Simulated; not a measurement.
Crystal: LiAg.

```
CELL_PARAMETERS angstrom
3.16800 0.00000 0.00000
0.00000 3.16800 0.00000
0.00000 0.00000 3.16800
ATOMIC_POSITIONS crystal
Ag 0.50000 0.50000 0.50000
Li 0.00000 0.00000 0.00000
```

```yaml
Program: an electronic-structure code
Task: relaxation of cell and atoms
Functional: RPBE
Potentials_or_basis: all-electron LAPW, scalar-relativistic
Basis_error_allowed: 0.001 eV/atom
k_mesh: 8 × 8 × 8
Occupations: fermi-dirac, width 0.05 eV
Spin: no spin polarisation
```

At the start: volume 15.90 Å³/atom.

Problem. Where does the relaxation end?

Solution. Over 4 steps the energy falls by 8.4 meV/atom and the volume is 16.96 Å³/atom (+6.7 %); space group Pm-3m (No. 221, to 0.05 Å).

Step by step:
| step | energy change (eV) | largest force (eV/Å) | volume (Å³) |
| --- | --- | --- | --- |
| 1 | 0.0000 | 0.0000 | 31.79 |
| 2 | -0.0167 | 0.0000 | 34.05 |
| 3 | -0.0168 | 0.0000 | 33.93 |
| 4 | -0.0168 | 0.0000 | 33.93 |

Final structure:
```xyz
2
Lattice="3.2372 0.0000 0.0000 0.0000 3.2372 0.0000 0.0000 0.0000 3.2372" Properties=species:S:1:pos:R:3 pbc="T T T"
Ag    1.6186    1.6186    1.6186
Li    0.0000    0.0000    0.0000
```

Time and hardware: the RPBE cell relaxation behind this (2 atoms in its input) needed 11 s of wall time on one thread of Arm Neoverse V1, with a peak memory of 0.26 GiB. The host was shared with other jobs. The program was a development build.
